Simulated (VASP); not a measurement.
Set up this calculation in VASP 6.6.1, as the native input.

| Property | Result |
| --- | --- |
| Task | relaxation of cell and atoms |
| Functional | PBEsol |
| Potentials or basis | VASP PAW PBE potentials, release 64 (Zr_sv, Ge_d, Te) |
| Cutoff | 600 eV |
| k mesh | 10 × 10 × 6 |
| Occupations | methfessel-paxton, width 0.1 eV |
| Spin | no spin polarisation |
| Further INCAR settings | ALGO = Normal; EDIFF = 1e-07; IBRION = 2; EDIFFG = -0.005; NSW = 90; ISIF = 3 |

The structure of ZrGeTe lies in POSCAR:

```
ZrGeTe                                  
1.0
    3.8401195029      0.0000000000     -0.0000000000
    0.0000000000      3.8401195029      0.0000000000
    0.0000000000      0.0000000000      8.5806270036
  Zr              Ge              Te            
     2     2     2
Direct
     0.0000000000000000    0.5000000000000000    0.2479611712267528
     0.5000000000000000    0.0000000000000000    0.7520388287732471
     0.0000000000000000    0.0000000000000000    0.0000000000000000
     0.5000000000000000    0.5000000000000000    0.0000000000000000
     0.0000000000000000    0.5000000000000000    0.6203121745671752
     0.5000000000000000    0.0000000000000000    0.3796878254328246
```

One way to write it, as run:

INCAR

```
PREC = Accurate
ENCUT = 600
EDIFF = 1E-7
ISMEAR = 1
SIGMA = 0.1
LREAL = F
LASPH = T
NELM = 80
ALGO = Normal
ISIF = 3
LWAVE = F
LCHARG = F
GGA = PS
IBRION = 2
NSW = 90
EDIFFG = -0.005
KPAR = 2
```

KPOINTS

```
regular mesh
0
Gamma
  10 10 6
```

Potentials or basis: VASP PAW PBE potentials, release 64 (Zr_sv, Ge_d, Te).

Launch:

```sh
$ cat potpaw_PBE.64/Zr_sv/POTCAR potpaw_PBE.64/Ge_d/POTCAR potpaw_PBE.64/Te/POTCAR > POTCAR
$ mpirun -np 2 vasp_std > vasp.out
```

It gave:

The relaxed volume is 21.10 Å³/atom and the relaxed cell is a = 3.842 Å, b = 3.842 Å, c = 8.577 Å, α = 90.00°, β = 90.00°, γ = 90.00°. The space group after relaxing (to 0.05 Å) is P4/nmm (No. 129). The energy gained by relaxing is 0.0 meV/atom. The ionic steps are 4 and the pressure after relaxing is 0.0 GPa. The largest force after relaxing is 0.004 eV/Å and the band gap on the k mesh is none (metal or under the smearing width).

Caveat: the PAW data sets were made with another functional, which shifts forces and pressure a little.

Run time: 6.5 min on 2 MPI ranks on AMD EPYC 9R45 96-Core Processor (Zen 5), with other jobs on the host, peak memory 0.57 GiB a rank.
